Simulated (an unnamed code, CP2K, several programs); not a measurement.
Energy against volume for K2MgF4 (I4/mmm) from a database of computed structures, at fixed shape and fractional coordinates, computed by several methods (PBE and r2SCAN, where shown, with plane waves in the unnamed code); the cell shown is that of r2SCAN. With free coordinates or axes held, a curve is too stiff, and on another method's shape its minimum isn't the method's own volume. The symmetry is I4/mmm (No. 139, tetragonal); conventional cell a = 3.959 Å, c = 13.124 Å, 14.69 Å³ an atom. Around K lie 9 F at 2.63–2.80 Å; around Mg lie 6 F at 1.98–2.00 Å; around F lie 2 Mg at 1.98 Å and 4 K at 2.77 Å; around F lie 1 Mg at 2.00 Å and 5 K at 2.63–2.80 Å. (Simulation; spin polarisation is off.) Energies count from each curve's lowest point; fits are third-order Birch-Murnaghan.

```cif
data_structure
_symmetry_space_group_name_H-M 'I4/mmm'
_symmetry_Int_Tables_number 139
_cell_length_a 3.9589
_cell_length_b 3.9589
_cell_length_c 13.1243
_cell_angle_alpha 90.000
_cell_angle_beta 90.000
_cell_angle_gamma 90.000
_cell_volume 205.69
loop_
_atom_site_label
_atom_site_type_symbol
_atom_site_symmetry_multiplicity
_atom_site_Wyckoff_symbol
_atom_site_fract_x
_atom_site_fract_y
_atom_site_fract_z
_atom_site_occupancy
K1 K 4 e 0.50000 0.50000 0.14758 1
Mg1 Mg 2 a 0.00000 0.00000 0.00000 1
F1 F 4 c 0.00000 0.50000 0.00000 1
F2 F 4 e 0.50000 0.50000 0.34779 1
```

PBE, on the shape of its own relaxed cell:
```csv
V (Å³/atom),E (meV/atom)
14.610,10.06
15.077,2.40
15.543,0.00
16.009,2.02
16.476,7.83
```
V₀ = 15.55 Å³ an atom and B₀ = 51 GPa.

PBE/DZVP (CP2K), on the shape of the cell shown:
```csv
V (Å³/atom),E (meV/atom)
12.929,124.42
13.811,54.85
14.692,16.14
15.574,0.00
16.455,0.46
```
V₀ = 15.98 Å³ an atom and B₀ = 47 GPa.

PBE/SZV (CP2K), on the shape of the cell shown:
```csv
V (Å³/atom),E (meV/atom)
12.929,210.36
13.811,109.77
14.692,47.56
15.574,13.44
16.455,0.00
```
The lowest point is an end point, so the minimum isn't bracketed.

light PBE (260 eV, its own mesh), on the shape of the cell shown:
```
V (Å³/atom)  E (meV/atom)
     13.517         24.35
     14.105         25.66
     14.692          0.00
     15.280         26.55
     15.868          8.11
     16.455         11.50
```
The points scatter about a smooth fit, as a low cutoff and a light mesh can make them, so no fit is quoted.

r2SCAN, on the shape of its own relaxed cell:
```
V (Å³/atom)  E (meV/atom)
     13.811         11.30
     14.252          2.71
     14.692          0.00
     15.133          2.27
     15.574          8.75
```
V₀ = 14.70 Å³ an atom and B₀ = 60 GPa.

Wall times with 7 atoms in the input, where recorded: PBE single point in the unnamed code (11 runs), 0.8 to 7.2 s each; r2SCAN single point in the unnamed code (5 runs), 13 to 15 s each. They ran on 2 threads of Arm Neoverse V1. The hosts were shared, so the times are rough. The unnamed code was a development build.
